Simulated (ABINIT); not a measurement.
Runs of ABINIT 10.8.3 (patched build) on TePd. Symmetry: P6_3/mmc, No. 194, hexagonal system. The conventional cell has a = 4.152 Å, b = 4.152 Å, c = 5.672 Å, α = 90.00°, β = 90.00°, γ = 120.00°. Te (site symmetry -6m2) has 6 Pd at 2.79 Å as nearest neighbours. Pd (site symmetry -3m) has 6 Te at 2.79 Å and 2 Pd at 2.84 Å as nearest neighbours. 

```tsv
task	level	potentials or basis	k mesh	cutoff (eV)	fine-grid cutoff	mesh quality	gap on the mesh (eV)	pressure (GPa)
band structure	RPBE	JTH PAW PBE v2.0	7 × 7 × 5	626	1224.51 eV	not flagged	none	8.1
band structure	PBE	JTH PAW PBE v2.0	7 × 7 × 5	626	1224.51 eV	not flagged	none	5.6
single point	LDA	JTH PAW LDA v2.0	9 × 9 × 6	626	1224.51 eV	not flagged	none	-2.6
band structure	HCTH407	JTH PAW PBE v2.0	7 × 7 × 5	626	1224.51 eV	not flagged	none	(a)
single point	LDA	JTH PAW LDA v2.0	4 × 4 × 3	626	1224.51 eV	coarse	none	(c)
single point	r2SCAN	JTH PAW PBE v2.0	3 × 3 × 2	762	1360.57 eV	coarse	none	4.3
single point	r2SCAN	JTH PAW PBE v2.0	4 × 4 × 3	762	1360.57 eV	coarse	none	4.5
single point	PBEsol	JTH PAW PBE v2.0	3 × 3 × 2	626	1224.51 eV	coarse	none	(b)
```

Alike in all rows: no spin polarisation; cell as given; smearing fermi-dirac 0.05 eV.

**Question.** Fill in the values left out.

**Answer.** (a) 6.6; (b) 0.6; (c) -2.4.

Caveats: some runs use coarse meshes; the PAW data sets were made with another functional, which shifts forces and pressure a little (some runs); spin-orbit coupling is left out, which moves the levels of the heavy elements (some runs).

A k mesh can miss the band edges, and the runs leave out spin-orbit coupling on Pd, Te.

A gap of «none» marks a metal or a gap under the smearing width.

Wall-clock times with 4 atoms in the input: PBEsol single point, 41 s; LDA single point (2 runs), 40 s to 3.7 min each; r2SCAN single point (2 runs), 2 to 3.7 min each; RPBE band structure, 4.5 min; HCTH407 band structure, 4.8 min; PBE band structure, 5 min. They ran on one thread of Intel Xeon 6975P-C (Granite Rapids). Launch command: `abinit run.abi > log 2>&1`. The times give a sense of scale, and aren't a controlled comparison. The hosts were shared, so the times are rough.
